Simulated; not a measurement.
MnPd:

```xyz
2
Lattice="3.1101 0.0000 0.0000 0.0000 3.1101 0.0000 0.0000 0.0000 3.1101" Properties=species:S:1:pos:R:3 pbc="T T T"
Pd    1.5551    1.5551    1.5551
Mn    0.0000    0.0000    0.0000
```

The cell comes from a database or a generator and needn't be the stable form of this composition.

```yaml
Program: an electronic-structure code
Task: relaxation of cell and atoms
Functional: BLYP
Potentials_or_basis: built-in PAW
Cutoff: "420 eV (not typed: the program's choice for these potentials)"
k_mesh: 9 × 9 × 9
Occupations: fermi-dirac, width 0.05 eV
Spin: collinear spin, ferromagnetic start
Starting_moments: "[0.0, 4.0] μB"
```

At the start: volume 15.04 Å³/atom.

Where does the relaxation end?

It ends after 5 steps and the volume is 15.97 Å³/atom (+6.2 %); space group Pm-3m (No. 221, to 0.05 Å); moment 4.34 μB per cell.

The path:
| step | energy change (eV) | largest force (eV/Å) | volume (Å³) |
| --- | --- | --- | --- |
| 1 | 0.0000 | 0.0000 | 30.08 |
| 2 | -0.0393 | 0.0000 | 32.51 |
| 3 | -0.0426 | 0.0000 | 32.03 |
| 4 | -0.0427 | 0.0000 | 31.95 |
| 5 | -0.0433 | 0.0000 | 31.95 |

Final structure:
```
Pd Mn
1.0
     3.17306    0.00000    0.00000
     0.00000    3.17306    0.00000
     0.00000    0.00000    3.17306
Pd Mn
1 1
Cartesian
  1.5865 1.5865 1.5865
  0.0000 0.0000 0.0000
```

Caveat: the plane-wave basis is chosen anew once the cell has moved, so the energies of steps on either side of that aren't comparable; the PAW data sets come from PBE, with cores solved anew for the run's functional, which leaves a small shift of forces and pressure.

Timing: the BLYP cell relaxation behind this (2 atoms in its input) took 9.4 s of wall time on 2 threads of Arm Neoverse V2, with a peak memory of 0.35 GiB. Command: `dft run input.yaml --threads 2 --pin off --max-ram 5632MiB --backend cpu --events-out ev --progress --plain --runs-dir out`. The host was shared, so the time is rough. The program was a development build.
